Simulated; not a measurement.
Computed Hubbard U of EuGe2 under several protocols (linear response)

```
Eu Ge
1.0
     4.12486    0.00000    0.00000
    -2.06243    3.57223    0.00000
     0.00000    0.00000    4.78992
Eu Ge
1 2
Direct
  0.00000 0.00000 0.00000
  0.66667 0.33333 0.59693
  0.33333 0.66667 0.40307
```

Plane waves and PAW, scalar-relativistic (no spin–orbit coupling), 8×8×6 k-mesh, space group P-3m1; spin: collinear, parallel start. U acts on the Eu 4f shell and is computed by perturbation theory on the q mesh given, once.

Problem. What U results, and how much does the protocol matter?

Solution. 
| functional | mode | start | q mesh | projectors | cutoff (eV) | U (eV) | occupation in the last response cycle | gap with U | largest moment with U (μB) |
| --- | --- | --- | --- | --- | --- | --- | --- | --- | --- |
| PBE | one shot | U = 0 | 2×2×2 | all electron orthogonalised atomic | 420 | Eu 4f: 6.98 | 6.84 | zero (metallic on this mesh) | 6.89 |
| PBE | one shot | U = 0 | 1×1×1 | all electron orthogonalised atomic | 420 | Eu 4f: 6.37 | 6.84 | zero (metallic on this mesh) | 6.89 |
| PBE | one shot | U = 0 | 2×2×2 | all electron atomic | 420 | Eu 4f: 6.99 | 6.90 | zero (metallic on this mesh) | 6.88 |

U is the difference of the inverse responses of the shell's occupation to a shift of its level, χ0⁻¹ − χ⁻¹. For the run that gives 6.98 eV: 1/(-0.4246) − 1/(-0.1069) = -2.36 + 9.35 = 6.99 eV (rounding, and the run's inverting the responses of all sites together, shift the last digit). χ0 is the response at fixed potentials; the self-consistent χ is smaller in size, because the electrons' repulsion opposes the change. With all else alike, changing the q mesh from 2×2×2 to 1×1×1 moves U by -0.61 eV; changing the projectors from all electron orthogonalised atomic to all electron atomic moves U by +0.01 eV. The values for Eu 4f spread over 0.6 eV, so a U holds for its own projectors and protocol alone. Of 5 runs of this kind 2 are left out: 2 didn't converge.

Caveats: U still moves with the q mesh, and no finer one shows it settled; filled bands differ between k-points; near a full or half-full shell U depends strongly on the state from which it is measured; only parallel moments were run, and the real order may differ; the structure was taken from the Materials Project database, whose cells are computed, and wasn't matched to a measured crystal.

Time and hardware: 3 timed runs behind this (inputs of 3 atoms) needed 41 s to 1.8 min of wall time each, on 4 threads of Arm Neoverse V1. Launch command: `dft run input.yaml --threads 4 --pin off --max-ram 6144MiB --backend cpu --events-out ev --progress --plain --runs-dir out`. The hosts were shared with other jobs. The program was a development build.
